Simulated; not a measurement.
**Generalised stacking fault in Al2O3**

These are results of DFT PBE, scalar-relativistic, plane waves, PAW, not measurements. Settings: plane waves to 420 eV, k-mesh 6×6×3 (Γ-centred), Gaussian smearing 0.05 eV. No spin polarisation. Energies are free energies at this smearing, counted from the undisturbed cell; pressure is positive in compression.

Reference structure (relaxed at this level):

```
Al O
1.0
    -4.80871    0.00000    0.00000
    -2.40435   -4.16446    0.00000
    -2.40435   -1.38815    8.74897
Al O
8 12
Direct
  0.07393 0.07393 0.60482
  0.57393 0.57393 0.10482
  0.17607 0.17607 0.29838
  0.67607 0.67607 0.79838
  0.42607 0.42607 0.54838
  0.92607 0.92607 0.04838
  0.32393 0.32393 0.85482
  0.82393 0.82393 0.35482
  0.31882 0.62500 0.95160
  0.81882 0.12500 0.45160
  0.93118 0.31882 0.95160
  0.43118 0.81882 0.45160
  0.62500 0.93118 0.95160
  0.12500 0.43118 0.45160
  0.18118 0.87500 0.20160
  0.68118 0.37500 0.70160
  0.56882 0.18118 0.20160
  0.06882 0.68118 0.70160
  0.87500 0.56882 0.20160
  0.37500 0.06882 0.70160
```

The cut lies on the cell's a–b face, a (0 0 1) plane (indices in the standard cell, whose axes needn't be the Cartesian ones shown) of area 20.03 Å², between layers 0.85 Å apart. Vector c is tilted by f times 1·a + 0·b (length 4.809 Å) with the atoms' Cartesian places fixed: one unrelaxed fault a cell.

```csv
f,γ (mJ/m²),"shear traction, the slope of γ along the slip (GPa)"
0.0000,0,0.0
0.1000,1033,34.8
0.2000,2670,28.4
0.3000,3707,18.5
0.4000,5521,82.6
0.5000,17137,485.6
0.8000,17397,-572.2
0.9000,2363,-125.7
```

Time and hardware: 8 of the runs behind this (PBE single point; inputs of 20 atoms) took 8.3 to 33 s of wall time each (median 22 s), on 2 threads of AMD EPYC 7R43 (Zen 3). Launch command: `dft run input.yaml --threads 2 --pin off --max-ram 5120MiB --backend cpu --events-out ev --progress --plain --runs-dir out`. The hosts were shared, and the program was a development build.
